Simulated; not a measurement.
# Rb2PtC2 (P-3m1): reference runs

Aim: a first look at Rb2PtC2 with PBE, on the cell as given and on a disturbed one.

Everything below comes from runs of the program. Logs are shortened: lines on timing, memory, paths and dates and some standing lists are left out, and cuts for length are marked.

### Step 1. Starting point

The structure is trigonal, space group P-3m1 (No. 164). The conventional cell has a = 5.369 Å, b = 5.369 Å, c = 5.224 Å, α = 90.00°, β = 90.00°, γ = 120.00°. Pt (site symmetry -3m) is surrounded by 2 C at 1.98 Å. Rb (site symmetry 3m) is surrounded by 6 C at 3.15 to 3.59 Å and 3 Pt at 3.42 Å. C (site symmetry 3m) is surrounded by 1 C at 1.26 Å.

### Step 2. Single point, PBE

input.yaml

```yaml
crystal:
  lattice:
    - [5.3688, 0.0, 0.0]
    - [-2.6844, 4.6495171878, 0.0]
    - [0.0, 0.0, 5.2245]
  atoms:
    - { symbol: Pt, position: [0.0, 0.0, 0.0] }
    - { symbol: Rb, position: [0.6666666667, 0.3333333333, 0.7242] }
    - { symbol: Rb, position: [0.3333333333, 0.6666666667, 0.2758] }
    - { symbol: C, position: [0.0, 0.0, 0.6206] }
    - { symbol: C, position: [0.0, 0.0, 0.3794] }
hamiltonian:
  xc: pbe
  pseudopotentials: { kind: paw }
kpoints:
  mp_grid: { grid: [6, 6, 5] }
scf:
  occupations: { method: fermi_dirac, width: 0.05 }
output:
  forces: true
  stress: true
  eigenvalues: true
```

Potentials or basis: built-in PAW.

Launch:

```sh
$ dft run input.yaml --threads 2 --pin off --max-ram 5120MiB --backend cpu --events-out ev --progress --plain --runs-dir out
```

Output:

```text
Warning: RAYON_NUM_THREADS=2 ignored (pool sized by the plan → 2); use --threads N
Engine: dft, aarch64-unknown-linux-gnu
Pseudopotentials: kind: paw
Pseudopotential: Pt, paw, valence charge 18, recommended cutoff 420 eV (normal), Pt.paw
Pseudopotential: Rb, paw, valence charge 9, recommended cutoff 420 eV (normal), Rb.paw
Pseudopotential: C, paw, valence charge 4, recommended cutoff 420 eV (normal), C.paw
Functional definition: PBE
  parameter kappa = 0.804
  parameter beta = 0.06672455060314922
  exchange = pbe_x(kappa = kappa, mu = beta*pi^2/3)
  correlation = pbe_c(beta = beta)
Crystal: 5 atoms, lattice volume = 130.416 Å³
Basis set: ecut = 420 eV, 2567 PW (Γ), exchange–correlation on 72×72×72 points (8 copies of the dense FFT grid, shifted against one another)
Bands: 27, of which v1, the nominal top of the filled ones, is band 22 counted from 1 (21 counted from 0)
Symmetry: 12 space group operations
Space group: P-3m1 (ITA 164), of the structure as read, at distance tolerance 5.1e-5 Å
k-points: 27 of 180
Non-local potential: Pt, projectors of the file, l = 0: 3, l = 1: 2, l = 2: 2, l = 3: 1
Non-local potential: Rb, projectors of the file, l = 0: 3, l = 1: 2, l = 2: 2
Non-local potential: C, projectors of the file, l = 0: 2, l = 1: 2, l = 2: 1
PAW form: soft (Blöchl's): semilocal exchange-correlation on the pseudo side does not see the compensation charge
PAW one-centre angular grid: Pt, 590 points (default); XC on 64 Gauss nodes
PAW one-centre angular grid: Rb, 110 points (default); XC on 64 Gauss nodes
PAW one-centre angular grid: C, 110 points (default); XC on 64 Gauss nodes
Initial density: superposition of atomic densities (neutral atoms: chi_scale 0, normalization atom), corrected by the library's trained network
Initial wavefunctions: pseudopotential atomic-orbital guess
Functional: x = pbe(κ = 0.804, μ = 0.2195149727645171), c = pbe(β = 0.06672455060314922)
SCF iter   1: F=—  HF=-19559.950706 eV  |F-HF|=—  |Δ(HF+E_count)|=         —  Δρ=2.15e-3  dr2=6.43e-3  ethr=1.77e-3  ⟨swp⟩=6.6  Hψ=3454  notcnv=0
preconditioner: auto → Resta (q_TF=auto, 2.276 Å⁻¹)  ε∞=4.1  [insulator: Δε(μ)=1.712 eV  Ē_g=10.381 eV  σ=0.050 eV  W_gap=1.00  n_scr=20 (ndim 8)  ℏωp=18.4 eV  f_vac=0.118  D(μ)=0.00/eV (n_scr^D=0)  ε∞_Penn≈4.1]
SCF iter   2: F=—  HF=-19559.952542 eV  |F-HF|=—  |Δ(HF+E_count)|=   1.84e-3  Δρ=9.93e-4  dr2=6.79e-4  ethr=1.46e-5  ⟨swp⟩=2.0  Hψ=1367  notcnv=0  defer=1
SCF iter   3: F=—  HF=-19559.952963 eV  |F-HF|=—  |Δ(HF+E_count)|=   4.20e-4  Δρ=4.85e-4  dr2=1.82e-4  ethr=1.54e-6  ⟨swp⟩=2.0  Hψ=1266  notcnv=0  defer=1
SCF iter   4: F=—  HF=-19559.953175 eV  |F-HF|=—  |Δ(HF+E_count)|=   2.12e-4  Δρ=1.77e-4  dr2=2.25e-5  ethr=4.14e-7  ⟨swp⟩=2.0  Hψ=1049  notcnv=0  defer=1
SCF iter   5: F=—  HF=-19559.953157 eV  |F-HF|=—  |Δ(HF+E_count)|=   1.76e-5  Δρ=3.77e-5  dr2=1.32e-6  ethr=5.11e-8  ⟨swp⟩=2.0  Hψ=1131  notcnv=0  defer=1
SCF iter   6: F=-19559.953160 eV  HF=-19559.953160 eV  |F-HF|=6.46e-8  |Δ(HF+E_count)|=   3.10e-6  Δρ=5.23e-6  dr2=4.93e-8  ethr=2.27e-10  ⟨swp⟩=7.5  Hψ=4191  notcnv=0
SCF 1 converged in 6 iterations: F = -19559.953160 eV  dr2 = 4.93e-8
SCF converged after 6 iterations
Free energy (F): -19559.953160 eV
Harris-Foulkes:  -19559.953160 eV  (|F-HF|=6.46e-8)
Internal energy: -19559.953160 eV  (E = F + TS)
E sigma→0 (E₀):  -19559.953160 eV
Entropy (-TS):   -0.000000 eV (-0.000 meV/atom)
Fermi energy:    6.846029 eV
--- Per-component energies (eV) ---
  E_band       = -549.612445
  E_kinetic    = 1201.412442
  E_local      = -4604.932070  (includes V_loc(G=0)·N_el)
  E_nonlocal   = 601.422011
  E_hartree    = 1662.472965
  E_xc         = -619.399358
  E_vxc        = -695.795172  (∫ρ·V_xc dr)
  E_paw        = -14888.476455  (= ΣΔE_a)
  E_vpaw       = -376.677355  (= ΣTr[D̂ρ^β])
  E_aug_tail   = 0.000211  (compensation charges beyond the density's cutoff)
  E_ewald      = -2912.452907
  E_smearing   = -0.000000  (= −TS)
  E_closure    = -0.000000  (closes the sum)
  Σ components = -19559.953160   (vs F -19559.953160, Δ=0.00e0)
--- Forces (eV/Å), atoms counted from 1 ---
  atom   1  Pt     0.00000000     0.00000000     0.00000000
  atom   2  Rb    -0.00000000     0.00000000    -0.01131858
  atom   3  Rb     0.00000000    -0.00000000     0.01131858
  atom   4  C      0.00000000     0.00000000     1.05020911
  atom   5  C     -0.00000000    -0.00000000    -1.05020911
  max |Σ_I F_I| component: 1.85e-17 eV/Å
--- Stress (GPa, compression-positive) ---
        1.091073       0.000000       0.000000
        0.000000       1.091073       0.000000
        0.000000       0.000000       1.775315
  P = ⅓ Tr σ = 1.3192 GPa (13.192 kbar)
--- Band table (eV; the first three rows and the last of 27) ---
  k-point 0: bands = ["-90.8781", "-45.5298", "-44.9278", "-44.9278", "-20.9116", "-20.8325", "-7.4439", "-5.2468", "-5.1180", "-5.1180", "-4.8851", "-4.8695", "-4.8695", "-0.0938", "0.9536", "3.3552", "3.3552", "3.7496", "3.7496", "3.9824", "4.8027", "4.8027", "9.6158", "9.6962", "10.8978", "10.8978", "11.3288"]
  k-point 1: bands = ["-90.8781", "-45.5298", "-44.9278", "-44.9278", "-20.9055", "-20.8381", "-7.3801", "-5.2251", "-5.0961", "-5.0961", "-4.9329", "-4.8903", "-4.8903", "-1.0818", "2.1533", "2.7216", "2.7216", "4.0690", "4.6875", "4.6875", "4.8093", "4.8093", "9.5319", "9.6581", "9.6581", "10.2405", "11.8733"]
  k-point 2: bands = ["-90.8781", "-45.5298", "-44.9278", "-44.9278", "-20.8924", "-20.8504", "-7.2691", "-5.1557", "-5.0446", "-5.0446", "-5.0427", "-4.9401", "-4.9401", "-1.8950", "2.3094", "2.3094", "3.3819", "4.1992", "4.7904", "4.7904", "5.8909", "5.8909", "8.3492", "8.3492", "9.6332", "11.1081", "11.8072"]
  k-point 26: bands = ["-90.8781", "-45.5298", "-44.9279", "-44.9279", "-20.8694", "-20.8694", "-7.3558", "-5.2968", "-5.2968", "-5.0165", "-4.9083", "-4.8413", "-4.8413", "-1.7552", "2.3357", "2.3357", "3.5387", "4.6384", "4.7880", "4.7880", "5.8581", "5.8581", "8.0850", "8.0850", "10.4646", "10.4646", "11.4246"]
```

Run time: 2 s. Hardware: 2 threads of Arm Neoverse V2, shared host; peak memory 0.41 GiB.

What came out:

| Item | Value |
| --- | --- |
| Free energy | -19559.9532 eV |
| Pressure | 1.3 GPa |
| Largest force | 1.050 eV/Å |
| Band gap on the k mesh | 1.74 eV, direct |

Forces in eV/Å, atoms in the order of the input:
```
Pt   0.000  0.000  0.000
Rb   0.000  0.000 -0.011
Rb   0.000  0.000  0.011
C    0.000  0.000  1.050
C    0.000  0.000 -1.050
```

Caveat: odd divisions of the mesh miss points on the zone boundary, where band edges often lie, so the gap on the mesh can be too wide; spin-orbit coupling is left out, which moves the levels of the heavy elements; forces of over 1 eV/Å show positions far from the minimum, so gaps and moduli don't describe the material at rest. PBE gaps usually lie below the measured ones, often by a third to a half.

### Step 3. Single point, PBE (atoms moved at random, drawn with an rms of 0.05 Å)

input.yaml

```yaml
crystal:
  lattice:
    - [5.3688, 0.0, 0.0]
    - [-2.6844, 4.6495171878, 0.0]
    - [0.0, 0.0, 5.2245]
  atoms:
    - { symbol: Pt, position: [-0.006225, -0.006856, 0.002141] }
    - { symbol: Rb, position: [0.656567, 0.328085, 0.718941] }
    - { symbol: Rb, position: [0.334894, 0.667594, 0.269761] }
    - { symbol: C, position: [-0.003743, -0.008015, 0.622591] }
    - { symbol: C, position: [0.001914, 0.004846, 0.383832] }
hamiltonian:
  xc: pbe
  pseudopotentials: { kind: paw }
kpoints:
  mp_grid: { grid: [6, 6, 5] }
scf:
  occupations: { method: fermi_dirac, width: 0.05 }
output:
  forces: true
  stress: true
  eigenvalues: true
```

Potentials or basis: built-in PAW.

Launch:

```sh
$ dft run input.yaml --threads 2 --pin off --max-ram 5120MiB --backend cpu --events-out ev --progress --plain --runs-dir out
```

Output:

```text
Warning: RAYON_NUM_THREADS=2 ignored (pool sized by the plan → 2); use --threads N
[... 10 set-up lines as earlier in the session ...]
Crystal: 5 atoms, lattice volume = 130.416 Å³
Basis set: ecut = 420 eV, 2567 PW (Γ), exchange–correlation on 72×72×72 points (8 copies of the dense FFT grid, shifted against one another)
Bands: 27, of which v1, the nominal top of the filled ones, is band 22 counted from 1 (21 counted from 0)
Symmetry: 1 space group operations
Space group: P1 (ITA 1), of the structure as read, at distance tolerance 5.1e-5 Å
k-points: 92 of 180 (time reversal used)
[... 4 set-up lines as earlier in the session ...]
[... 24 lines left out ...]
  E_band       = -549.299642
  E_kinetic    = 1201.912440
  E_local      = -4605.085657  (includes V_loc(G=0)·N_el)
  E_nonlocal   = 601.648374
  E_hartree    = 1662.448729
  E_xc         = -619.484826
  E_vxc        = -695.899686  (∫ρ·V_xc dr)
  E_paw        = -14888.560676  (= ΣΔE_a)
  E_vpaw       = -376.774487  (= ΣTr[D̂ρ^β])
  E_aug_tail   = 0.000211  (compensation charges beyond the density's cutoff)
  E_ewald      = -2912.802592
  E_smearing   = -0.000000  (= −TS)
  E_closure    = -0.000000  (closes the sum)
  Σ components = -19559.923998   (vs F -19559.923998, Δ=0.00e0)
--- Forces (eV/Å), atoms counted from 1 ---
  atom   1  Pt     0.10069518     0.19606591     0.08883257
  atom   2  Rb     0.07940177    -0.00002571     0.00082607
  atom   3  Rb    -0.04362459    -0.02105646     0.02152442
  atom   4  C     -0.09986043     0.03289442     1.90336533
  atom   5  C     -0.03660859    -0.20788179    -2.01445645
  max |Σ_I F_I| component: 9.19e-5 eV/Å
--- Stress (GPa, compression-positive) ---
        0.993946       0.085179      -0.012984
        0.085179       1.107525      -0.193556
       -0.012985      -0.193554       2.700372
  P = ⅓ Tr σ = 1.6006 GPa (16.006 kbar)
--- Band table (eV; the first three rows and the last of 92) ---
  k-point 0: bands = ["-90.8483", "-45.4924", "-44.9045", "-44.8992", "-20.9175", "-20.8383", "-7.4954", "-5.2534", "-5.1381", "-5.1084", "-4.8923", "-4.8814", "-4.8676", "-0.0522", "0.9959", "3.3203", "3.3270", "3.7910", "3.8000", "3.9978", "4.8191", "4.8234", "9.5938", "9.7110", "10.8668", "10.8875", "11.2763"]
  k-point 1: bands = ["-90.8483", "-45.4924", "-44.9045", "-44.8992", "-20.9113", "-20.8439", "-7.4346", "-5.2318", "-5.1147", "-5.0882", "-4.9387", "-4.9019", "-4.8902", "-1.0218", "2.1706", "2.7199", "2.7293", "4.0791", "4.6941", "4.7019", "4.8263", "4.8313", "9.5200", "9.6398", "9.6917", "10.2380", "11.8051"]
  k-point 2: bands = ["-90.8483", "-45.4925", "-44.9045", "-44.8992", "-20.8981", "-20.8564", "-7.3292", "-5.1626", "-5.0600", "-5.0537", "-5.0348", "-4.9483", "-4.9435", "-1.8213", "2.3123", "2.3182", "3.3781", "4.2135", "4.8061", "4.8108", "5.8727", "5.8852", "8.3497", "8.4046", "9.6360", "11.0997", "11.7569"]
  k-point 91: bands = ["-90.8483", "-45.4925", "-44.9045", "-44.8992", "-20.8819", "-20.8690", "-7.4028", "-5.3196", "-5.2078", "-5.1145", "-4.9130", "-4.8718", "-4.8029", "-1.7090", "2.2288", "2.4510", "3.5126", "4.5719", "4.7865", "4.8466", "5.8227", "5.9005", "7.6665", "8.7593", "10.3341", "10.7623", "11.3135"]
```

Wall time 11 s (2 threads of Arm Neoverse V2, shared host); peak memory 0.51 GiB.

What came out:

```
Free energy            : -19559.9240 eV
Pressure               : 1.6 GPa
Largest force          : 2.025 eV/Å
Band gap on the k mesh : 1.76 eV, indirect (least direct gap 1.77 eV)
```

Forces in eV/Å, atoms in the order of the input:
```
Pt   0.101  0.196  0.089
Rb   0.079  0.000  0.001
Rb  -0.044 -0.021  0.022
C   -0.100  0.033  1.903
C   -0.037 -0.208 -2.014
```

Caveat: odd divisions of the mesh miss points on the zone boundary, where band edges often lie, so the gap on the mesh can be too wide; spin-orbit coupling is left out, which moves the levels of the heavy elements. A k mesh can miss the band edges.
